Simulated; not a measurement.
CuRhO₂ (R-3m) from a database of computed structures, relaxed with r2SCAN, was run under altered settings. All numbers are computed, without spin polarisation but where a row says otherwise.

```
CELL_PARAMETERS angstrom
1.54275 0.89071 5.67430
-1.54275 0.89071 5.67430
0.00000 -1.78141 5.67430
ATOMIC_POSITIONS crystal
Cu 0.00000 0.00000 0.00000
Rh 0.50000 0.50000 0.50000
O 0.89276 0.89276 0.89276
O 0.10724 0.10724 0.10724
```

The base run's other keys:
```yaml
kpoints:
  mp_grid: { grid: [4, 4, 4] }
hamiltonian:
  xc: hse06
scf:
  occupations: { method: fixed }
  n_extra_bands: 5
```

It takes 23 iterations with 895 plane waves at 420 eV and 13 k points, and leaves a mean stress of -1.25 GPa. The gap over this mesh is 2.665 eV. It ran on 4 threads of Intel(R) Xeon(R) 6975P-C (Granite Rapids) (shared host).

Outcomes, with energy and stress as changes against the base:

| setting | outcome | ΔF (meV/atom) | Δ mean stress (GPa) | gap on the mesh (eV) | iterations | wall time |
| --- | --- | --- | --- | --- | --- | --- |
| PBE hybrid, exx coeff 1.0, omega 0.1 1/Å | converged | – | -13.3 | 10.097 | 36 | 11 s |
| PBE hybrid, exx coeff 0.3, omega 0.5 1/Å | converged | – | +0.2 | 2.251 | 22 | 8.3 s |
| PBE hybrid, exx coeff 0.2, omega 0.5 1/Å | converged | – | +2.1 | 1.890 | 22 | 8 s |
| PBE hybrid, exx coeff 1.5, omega 0.5 1/Å | refused | – | – | – | – | 0.03 s |
| scf.mixing.preconditioner: none | converged | 0.0 | 0.0 | 2.665 | 24 | 7.9 s |

A dash marks a value that wasn't obtained or can't be compared. Stress is positive in compression. The base took 8.4 s.

- PBE hybrid, exx coeff 1.0, omega 0.1 1/Å. That is 100 % exact exchange, screened with ω = 0.1 1/Å, against HSE06's 25 % screened at 0.208 1/Å. The mean stress moves by -13.3 GPa and the gap on the mesh by +7.432 eV (to 10.097). Totals of different functionals aren't comparable. The program warns that on this mesh the truncation of the exchange isn't bounded, so part of the change can be an error of the mesh.
- PBE hybrid, exx coeff 0.3, omega 0.5 1/Å. That is 30 % exact exchange, screened with ω = 0.5 1/Å, against HSE06's 25 % screened at 0.208 1/Å. The mean stress moves by +0.2 GPa and the gap on the mesh by -0.413 eV (to 2.251). Totals of different functionals aren't comparable.
- PBE hybrid, exx coeff 0.2, omega 0.5 1/Å. That is 20 % exact exchange, screened with ω = 0.5 1/Å, against HSE06's 25 % screened at 0.208 1/Å. The mean stress moves by +2.1 GPa and the gap on the mesh by -0.775 eV (to 1.890). Totals of different functionals aren't comparable.
- PBE hybrid, exx coeff 1.5, omega 0.5 1/Å. The input is refused before any iteration. Error: invalid value for `hamiltonian.xc.exx.coeff`: must be finite and in (0, 1]; got 1.5

Within 1 meV an atom, 0.1 GPa and 0.005 eV of the base stay: scf.mixing.preconditioner: none.

Spin-orbit coupling is left out.

The program warns that its thresholds are loose for a hybrid's stress.

The meshes of the hybrids are coarse, so their gaps aren't converged to the digits shown.
